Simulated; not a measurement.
# Does CaSnF6 in Fm-3m form from CaF2 and SnF4?

Plane-wave DFT with scalar-relativistic PAW potentials, cutoff 420 eV, Γ-centred meshes chosen by cell and gap, Gaussian smearing with energies taken to zero width. Every cell was relaxed (cell and atoms) in a run of its own, within the symmetry of its start. Functional: PBEsol.

The ternary relaxed to Fm-3m, 8 atoms in the computed cell, a = 8.428 Å; sites (symmetry × multiplicity) Ca m-3m × 4, Sn m-3m × 4, F 4m.m × 24.

Total energies hold large constants for each element; a whole number of eV per atom of each element is taken off below, which cancels in a balanced reaction.

| compound | lowest structure computed | structures tried | V (Å³/atom) | gap on mesh (eV) | E (eV per formula unit, common shift removed) |
| --- | --- | --- | --- | --- | --- |
| CaSnF6 | Fm-3m | 1 | 18.70 | 5.65 | -21.9646 |
| CaF2 | Fm-3m | 1 | 13.27 | 7.25 | -10.8874 |
| SnF4 | I4/mmm | 1 | 13.75 | 3.29 | -10.2275 |

Question: Balance the reaction and work out its energy at 0 K.

Answer: The balance is CaF2 + SnF4 → CaSnF6. ΔE = -0.850 eV per formula unit, -106 meV/atom, and the volume changes by 37.9 %. The ternary lies below these binaries, so it can form from them; whether it is stable also hangs on other ternaries and on other oxidation states, which this balance leaves out. Against the elements it is bound by 3.07 eV/atom, 29 times the size of this reaction energy: most of the binding is already in the binaries, and stability is decided by the small rest. A lower form of a binary that wasn't tried would raise the value, and a lower form of the ternary would lower it.

Each cell of SnF4 holds layers, and where no dispersion correction was added their binding is poorly described.

Timing: 6 timed runs behind this needed 0.71 to 65 s of wall time each (median 13 s), on 1 to 4 threads of Arm Neoverse V1 or Intel Xeon Platinum 8259CL (Skylake/Cascade Lake), where recorded. Launch command of the longest: `dft run input.yaml --threads 1 --pin off --max-ram 2560MiB --backend cpu --events-out ev --progress --plain --runs-dir out`. Some hosts were shared, and the program was a development build.
